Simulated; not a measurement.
Density of states of a Ti4AlN3 cell (a crystal with Al and Ti atoms exchanged, relaxed), per eV and atom, broadened by Gaussian smearing of width 0.1 eV and averaged over bins of 0.3 eV, from 8 eV under the Fermi level at most up to where the solved bands end.

These are results of DFT PBE, scalar-relativistic, plane waves, PAW, not measurements.

Settings: cutoff 420 eV, Γ-centred mesh 13×13×2 on the computed 16-atom cell, Gaussian smearing of 0.10 eV; no spin polarisation.

```xyz
16
Lattice="2.9638 0.0003 -0.0001 -1.4817 2.5668 0.0003 -0.0011 0.0021 24.0776" Properties=species:S:1:pos:R:3 pbc="T T T"
Ti    1.4837    2.5594    3.5710
Ti   -1.4744    2.5612   15.7107
Ti   -1.4747    2.5621    8.4001
Al    1.4836    2.5626   20.4652
Ti    0.0015    1.7042    1.2147
Ti    1.4891    0.8506   13.3147
Ti    0.0072    1.7064   10.7999
Al    1.4825    0.8512   22.8360
Ti    0.0062    1.7058    5.9844
Ti    1.4866    0.8515   18.0881
N     1.4822    2.5620   23.9556
N    -1.4745    2.5618   12.0513
N     1.4834    0.8484    2.4037
N     0.0071    1.7061   14.5398
N     1.4891    0.8510    9.5784
N     0.0005    1.7063   21.6505
```

```tsv
E − E_F (eV)	total	Ti 3d	N 2p	Ti 4s	Al 3p
-7.90	0.140	0.010	0.079	0.004	0.022
-7.60	0.252	0.031	0.143	0.012	0.034
-7.30	0.201	0.030	0.115	0.013	0.019
-7.00	0.206	0.044	0.118	0.021	0.006
-6.70	0.500	0.097	0.303	0.046	0.015
-6.40	0.379	0.074	0.229	0.034	0.014
-6.10	0.509	0.091	0.331	0.037	0.016
-5.80	0.466	0.091	0.296	0.028	0.021
-5.50	0.549	0.140	0.352	0.016	0.014
-5.20	0.962	0.277	0.615	0.013	0.023
-4.90	0.865	0.250	0.556	0.013	0.019
-4.60	0.576	0.144	0.380	0.013	0.016
-4.30	0.564	0.107	0.375	0.022	0.033
-4.00	0.446	0.076	0.303	0.022	0.026
-3.70	0.310	0.049	0.210	0.025	0.012
-3.40	0.246	0.034	0.170	0.024	0.009
-3.10	0.263	0.038	0.150	0.054	0.010
-2.80	0.183	0.041	0.083	0.035	0.015
-2.50	0.201	0.082	0.042	0.046	0.017
-2.20	0.211	0.135	0.016	0.037	0.011
-1.90	0.363	0.211	0.041	0.053	0.028
-1.60	0.540	0.400	0.032	0.063	0.013
-1.30	0.521	0.417	0.029	0.042	0.006
-1.00	0.560	0.469	0.034	0.020	0.008
-0.70	0.685	0.578	0.026	0.025	0.010
-0.40	0.269	0.229	0.014	0.005	0.009
-0.10	0.575	0.474	0.033	0.016	0.021
0.20	0.807	0.657	0.045	0.031	0.022
```

The columns after the total are the largest Löwdin projections on the valence shells of the potentials, so they needn't add up, and the weight of a shell that a potential lacks goes to other orbitals. The cell has no gap on the mesh.

Cost: 2 runs of about 10 core-minutes in all (earlier runs that led there not counted), on Intel Xeon Platinum 8259CL (Skylake/Cascade Lake) (shared hosts).